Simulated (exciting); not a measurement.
# NbRu (Pm-3m) in exciting: a series of runs, part 2 of 2

exciting sodium.

## (3) Optical spectrum, PBEsol

The input, input.xml:

```xml
<input>
  <title>NbRu</title>
  <structure speciespath="./" tshift="false">
    <crystal scale="6.0168879808">
      <basevect>1.000000000001 0.000000000000 0.000000000000</basevect>
      <basevect>0.000000000000 1.000000000001 0.000000000000</basevect>
      <basevect>0.000000000000 0.000000000000 1.000000000001</basevect>
    </crystal>
    <species speciesfile="Ru.xml" rmt="2.3">
      <atom coord="0.500000000000 0.500000000000 0.500000000000"/>
    </species>
    <species speciesfile="Nb.xml" rmt="2.3">
      <atom coord="0.000000000000 0.000000000000 0.000000000000"/>
    </species>
  </structure>
  <groundstate do="fromscratch" ngridk="5 5 5" rgkmax="8" gmaxvr="14" lmaxapw="10" lmaxmat="10" lmaxvr="8" xctype="GGA_PBE_SOL" stype="Fermi Dirac" swidth="0.00183747" nempty="36" ValenceRelativity="iora*" epsengy="1e-05" epspot="1e-05" maxscl="60" outputlevel="normal" vkloff="0.5 0.5 0.5" reducek="false"/>
  <properties>
    <momentummatrix/>
    <dielmat intraband="false" wmax="0.5" wgrid="200" swidth="0.004" tevout="true">
      <epscomp>1 1</epscomp>
      <epscomp>2 2</epscomp>
      <epscomp>3 3</epscomp>
    </dielmat>
  </properties>
</input>
```

Potentials or basis: all-electron LAPW+lo, shipped species files, valence relativity iora*.

Command:

```sh
OMP_NUM_THREADS=1 exciting_smp
```

INFO.OUT:

```text
================================================================================
EXCITING SODIUM started
[... 10 lines left out ...]

 Lattice vectors (cartesian) :
      6.0168879808      0.0000000000      0.0000000000
      0.0000000000      6.0168879808      0.0000000000
      0.0000000000      0.0000000000      6.0168879808

 Reciprocal lattice vectors (cartesian) :
      1.0442583155      0.0000000000      0.0000000000
      0.0000000000      1.0442583155      0.0000000000
      0.0000000000      0.0000000000      1.0442583155

 Unit cell volume                           :     217.8290404137
 Brillouin zone volume                      :       1.1387380350

 Species :    1 (Ru)
     parameters loaded from                 :    Ru.xml
     name                                   :    ruthenium
     nuclear charge                         :     -44.00000000
     electronic charge                      :      44.00000000
     atomic mass                            :  184239.33920000
     muffin-tin radius                      :       2.30000000
     # of radial points in muffin-tin       :     400

     atomic positions (lattice) :
       1 :   0.50000000  0.50000000  0.50000000

 Species :    2 (Nb)
     parameters loaded from                 :    Nb.xml
     name                                   :    niobium
     nuclear charge                         :     -41.00000000
     electronic charge                      :      41.00000000
     atomic mass                            :  169357.97030000
     muffin-tin radius                      :       2.30000000
     # of radial points in muffin-tin       :     400

     atomic positions (lattice) :
       1 :   0.00000000  0.00000000  0.00000000

 Total number of atoms per unit cell        :       2

 Spin treatment                             :    spin-unpolarised

 Number of Bravais lattice symmetries       :      48
 Number of crystal symmetries               :      48

 k-point grid                               :       5    5    5
 k-point offset :       0.500000  0.500000  0.500000
 Total number of k-points                   :     125
 k-point set is not reduced

 R^MT_min * |G+k|_max (rgkmax)              :       8.00000000
 Species with R^MT_min                      :       1 (Ru)
 Maximum |G+k| for APW functions            :       3.47826087
 Maximum |G| for potential and density      :      14.00000000

 G-vector grid sizes                        :      27    27    27
 Total number of G-vectors                  :   10059

 Maximum angular momentum used for
     APW functions                          :      10
     computing H and O matrix elements      :      10
     potential and density                  :       8
     inner part of muffin-tin               :       2

 Total nuclear charge                       :     -85.00000000
 Total electronic charge                    :      85.00000000
 Total core charge                          :      56.00000000
 Total valence charge                       :      29.00000000

 Number of empty states                     :      36
 Total number of valence states             :      51

 Maximum Hamiltonian size                   :     188
 Maximum number of plane-waves              :     162
 Total number of local-orbitals             :      26

 Exchange-correlation type                  :      22
     PBEsol, Phys. Rev. Lett. 100, 136406 (2008)
     Generalised gradient approximation (GGA)

[... 20 lines left out ...]
+ SCF iteration number :    1                                                  +
++++++++++++++++++++++++++++++++++++++++++++++++++++++++++++++++++++++++++++++++
 Total energy                               :     -8329.97773379
 _______________________________________________________________
 Fermi energy                               :         0.51242668
 Kinetic energy                             :      8675.11212012
 Coulomb energy                             :    -16757.04660448
 Exchange energy                            :      -242.99219592
 Correlation energy                         :        -5.05105350

 DOS at Fermi energy (states/Ha/cell)       :        81.83500847

 Electron charges :
     core                                   :        56.00000000
     core leakage                           :         0.00001012
     valence                                :        29.00000000
     interstitial                           :         5.02651589
     charge in muffin-tin spheres :
                  atom     1    Ru          :        41.99356482
                  atom     2    Nb          :        37.97991930
     total charge in muffin-tins            :        79.97348411
     total charge                           :        85.00000000

++++++++++++++++++++++++++++++++++++++++++++++++++++++++++++++++++++++++++++++++
+ SCF iteration number :    2                                                  +
++++++++++++++++++++++++++++++++++++++++++++++++++++++++++++++++++++++++++++++++
 Total energy                               :     -8339.19723719
 _______________________________________________________________
 Fermi energy                               :         0.49781089
 Kinetic energy                             :      8669.70414769
 Coulomb energy                             :    -16760.64326589
 Exchange energy                            :      -243.20679070
 Correlation energy                         :        -5.05132829

 DOS at Fermi energy (states/Ha/cell)       :       111.28465646

 Electron charges :
     core                                   :        56.00000000
     core leakage                           :         0.00000967
     valence                                :        29.00000000
     interstitial                           :         4.83761395
     charge in muffin-tin spheres :
                  atom     1    Ru          :        41.94792466
                  atom     2    Nb          :        38.21446139
     total charge in muffin-tins            :        80.16238605
     total charge                           :        85.00000000
[... 281 lines left out ...]
 RMS change in effective potential (target) :  0.141137E-06  ( 0.100000E-04)
 Absolute change in total energy   (target) :  0.647904E-05  ( 0.100000E-04)
 Charge distance                   (target) :  0.143679E-07  ( 0.100000E-04)

++++++++++++++++++++++++++++++++++++++++++++++++++++++++++++++++++++++++++++++++
+ SCF iteration number :   13                                                  +
++++++++++++++++++++++++++++++++++++++++++++++++++++++++++++++++++++++++++++++++
 Total energy                               :     -8347.96379491
 _______________________________________________________________
 Fermi energy                               :         0.46928552
 Kinetic energy                             :      8663.57571164
 Coulomb energy                             :    -16763.07390704
 Exchange energy                            :      -243.41404451
 Correlation energy                         :        -5.05155501

 DOS at Fermi energy (states/Ha/cell)       :        91.11895920

 Electron charges :
     core                                   :        56.00000000
     core leakage                           :         0.00000950
     valence                                :        29.00000000
     interstitial                           :         4.63246222
     charge in muffin-tin spheres :
                  atom     1    Ru          :        42.03987197
                  atom     2    Nb          :        38.32766581
     total charge in muffin-tins            :        80.36753778
     total charge                           :        85.00000000

 RMS change in effective potential (target) :  0.213536E-07  ( 0.100000E-04)
 Absolute change in total energy   (target) :  0.543309E-05  ( 0.100000E-04)
 Charge distance                   (target) :  0.156064E-07  ( 0.100000E-04)

++++++++++++++++++++++++++++++++++++++++++++++++++++++++++++++++++++++++++++++++
| Convergency criteria checked for the last 2 iterations                       +
| Convergence targets achieved. Performing final SCF iteration                 +
++++++++++++++++++++++++++++++++++++++++++++++++++++++++++++++++++++++++++++++++
 Total energy                               :     -8347.96379242
 _______________________________________________________________
 Fermi energy                               :         0.46928552
 Kinetic energy                             :      8663.57571300
 Coulomb energy                             :    -16763.07390598
 Exchange energy                            :      -243.41404443
 Correlation energy                         :        -5.05155501

 DOS at Fermi energy (states/Ha/cell)       :        91.11894664

 Electron charges :
     core                                   :        56.00000000
     core leakage                           :         0.00000950
     valence                                :        29.00000000
     interstitial                           :         4.63246228
     charge in muffin-tin spheres :
                  atom     1    Ru          :        42.03987186
                  atom     2    Nb          :        38.32766586
     total charge in muffin-tins            :        80.36753772
     total charge                           :        85.00000000

++++++++++++++++++++++++++++++++++++++++++++++++++++++++++++++++++++++++++++++++
[... 12 lines left out ...]
| EXCITING SODIUM stopped                                                      =
================================================================================
```

These settings aren't checked as converged (typed here: reducek = no; ngridk = 5 × 5 × 5): the numbers below hold their error.

Results:

- All electrons inside the program's atomic spheres: Ru 42.04; Nb 38.33 (radii Ru 2.3, Nb 2.3 bohr)

Caveat: the k mesh is coarse (spacing up to 0.39 Å⁻¹), so the values aren't converged; the intraband (Drude) term of the metal is left out; spectra need much finer meshes, so this one isn't converged; independent-particle spectra lack excitons.
